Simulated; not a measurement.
A plane-wave DFT run (scalar-relativistic PAW potentials unless the input names others): input and command.

```yaml
crystal:
  lattice:
    - [3.7984229676, 0.0, 0.0]
    - [-1.8992114838, 3.2895307843, 0.0]
    - [0.0, 0.0, 6.8663983123]
  atoms:
    - { symbol: Zr, position: [0.0, 0.0, 0.0] }
    - { symbol: Se, position: [0.6666666667, 0.3333333333, 0.769446455] }
    - { symbol: Se, position: [0.3333333333, 0.6666666667, 0.230553545] }
basis:
  ecutwfc: "25.7 Ry"
kpoints:
  mp_grid: { grid: [18, 18, 9] }
hamiltonian:
  xc: pbe
scf:
  occupations: { method: gaussian, width: 0.02 }
output:
  forces: true
  eigenvalues: true
  stress: true
```

```bash
dft run input.yaml --threads 1 --pin off --max-ram 2560MiB --backend cpu --events-out ev --progress --plain --runs-dir out
```

Abridged log:
```
Warning: basis.ecutwfc = 349.66631326 eV is below the records' recommended 420 eV, and the density's cutoff is lower with it unless basis.ecutrho_ratio is high enough to keep the records' density cutoff: compare with a run at a higher cutoff
Pseudopotentials: kind: paw
Pseudopotential: Zr, paw, valence charge 12, recommended cutoff 420 eV (normal)
Pseudopotential: Se, paw, valence charge 16, recommended cutoff 420 eV (normal)
Functional definition: PBE
Crystal: 3 atoms, lattice volume = 85.796 Å³
Basis set: ecut = 349.66631326 eV, 1275 PW (Γ), exchange–correlation on 48×48×90 points (8 copies of the dense FFT grid, shifted against one another)
Bands: 27, of which v1, the nominal top of the filled ones, is band 22 counted from 1 (21 counted from 0)
Symmetry: 12 space group operations
Space group: P-3m1 (ITA 164), of the structure as read, at distance tolerance 4.4e-5 Å
k-points: 293 of 2916
Initial density: superposition of atomic densities (neutral atoms: chi_scale 0, normalization atom), corrected by the library's trained network
Initial wavefunctions: pseudopotential atomic-orbital guess
Functional: x = pbe(κ = 0.804, μ = 0.21951497), c = pbe(β = 0.06672455)
SCF iter   1: F=—  HF=-15126.069769 eV  |F-HF|=—  |Δ(HF+E_count)|=         —  Δρ=1.24e-3  dr2=1.54e-3  ethr=1.77e-3  ⟨swp⟩=6.6  Hψ=31321  notcnv=0
SCF iter   2: F=—  HF=-15126.069524 eV  |F-HF|=—  |Δ(HF+E_count)|=   2.45e-4  Δρ=6.85e-4  dr2=2.02e-4  ethr=3.51e-6  ⟨swp⟩=2.2  Hψ=17618  notcnv=0  defer=137
SCF iter   3: F=—  HF=-15126.069700 eV  |F-HF|=—  |Δ(HF+E_count)|=   1.77e-4  Δρ=3.09e-4  dr2=6.78e-5  ethr=4.59e-7  ⟨swp⟩=2.0  Hψ=13765  notcnv=0
automatic band count: iteration 3 solves 26 bands in place of 27: the levels show a gap, and the empty bands left out lie too high to hold charge; the band table lists the bands solved (type scf.n_extra_bands for more)
SCF iter   4: F=—  HF=-15126.069800 eV  |F-HF|=—  |Δ(HF+E_count)|=   9.97e-5  Δρ=6.86e-5  dr2=6.10e-6  ethr=1.54e-7  ⟨swp⟩=2.0  Hψ=9530  notcnv=0
SCF iter   5: F=—  HF=-15126.069810 eV  |F-HF|=—  |Δ(HF+E_count)|=   9.97e-6  Δρ=2.19e-5  dr2=5.82e-7  ethr=1.39e-8  ⟨swp⟩=2.0  Hψ=9633  notcnv=0
SCF iter   6: F=-15126.069811 eV  HF=-15126.069811 eV  |F-HF|=5.82e-8  |Δ(HF+E_count)|=   1.20e-6  Δρ=5.18e-6  dr2=3.07e-8  ethr=2.27e-10  ⟨swp⟩=6.0  Hψ=33240  notcnv=0
SCF 1 converged in 6 iterations: F = -15126.069811 eV  dr2 = 3.07e-8
SCF converged after 6 iterations
Free energy (F): -15126.069811 eV
Harris-Foulkes:  -15126.069811 eV  (|F-HF|=5.82e-8)
Internal energy: -15126.069811 eV  (E = F + TS)
E sigma→0 (E₀):  -15126.069811 eV
Fermi energy:    7.456054 eV
--- Forces (eV/Å), atoms counted from 1 ---
  atom   1  Zr     0.00000000     0.00000000     0.00000000
  atom   2  Se     0.00000000     0.00000000    -0.00452797
  atom   3  Se     0.00000000     0.00000000     0.00452797
--- Stress (GPa, compression-positive) ---
        0.017139       0.000000       0.000000
        0.000000       0.017139       0.000000
        0.000000       0.000000       0.038938
  P = ⅓ Tr σ = 0.0244 GPa (0.244 kbar)
```

Apart from outputs, empty bands and the relaxation, which only the reference makes, the input differs from a reference run on usual settings in basis.ecutwfc: 420 → "25.7 Ry"; kpoints.mp_grid.grid: [12, 12, 6] → [18, 18, 9]. The reference, at the same geometry, ended its own course with pressure 0.01 GPa, largest force 0.001 eV/Å, gap on the mesh 0.41 eV. This run converged in 6 SCF iterations with an energy at zero smearing 1.63 meV/atom above the reference's, pressure 0.02 GPa, largest force 0.005 eV/Å, gap on the mesh 0.41 eV. Its cutoff is looser than usual, and the result moved.

Time: 19 s on 1 thread of Intel(R) Xeon(R) Platinum 8488C (Sapphire Rapids) (shared host), peak memory 0.66 GiB.